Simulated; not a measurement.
Crystal: AgRhO2.

```
Ag Rh O
1.0
     1.55922    0.90021    6.33312
    -1.55922    0.90021    6.33312
     0.00000   -1.80043    6.33312
Ag Rh O
1 1 2
Cartesian
  0.0000 0.0000 0.0000
  0.0000 0.0000 9.4997
  0.0000 0.0000 2.1474
  0.0000 0.0000 16.8520
```

The cell comes from a database or a generator and needn't be the stable form of this composition.

Base run:

| Item | Value |
| --- | --- |
| Program | unnamed code |
| Functional | PBE |
| Potentials or basis | built-in PAW |
| Cutoff | 420 eV (not typed: the program's choice for these potentials) |
| k mesh | 10 × 10 × 10 |
| Occupations | gaussian, width 0.1 eV |
| Spin | no spin polarisation |

Its results: band gap on the k mesh 0.44 eV, indirect (least direct gap 0.62 eV); pressure -2.6 GPa; largest force 0.161 eV/Å.

The run is repeated on the same cell with these changes: functional from PBE to RPBE; occupations from gaussian, width 0.1 eV to gaussian, width 0.02 eV. What comes out?

Band gap on the k mesh 0.47 eV, indirect (least direct gap 0.65 eV); pressure 2.0 GPa; largest force 0.085 eV/Å.

Caveats: the PAW data sets come from PBE, with cores solved anew for the run's functional, which leaves a small shift of forces and pressure (some runs).

A k mesh can miss the band edges.

Wall times with 4 atoms in the input: PBE single point, 3.2 s; RPBE single point, 3.6 s. They ran on 2 threads of Arm Neoverse V2. The times give a sense of scale, and aren't a controlled comparison. The hosts were shared, so the times are rough. The program was a development build.
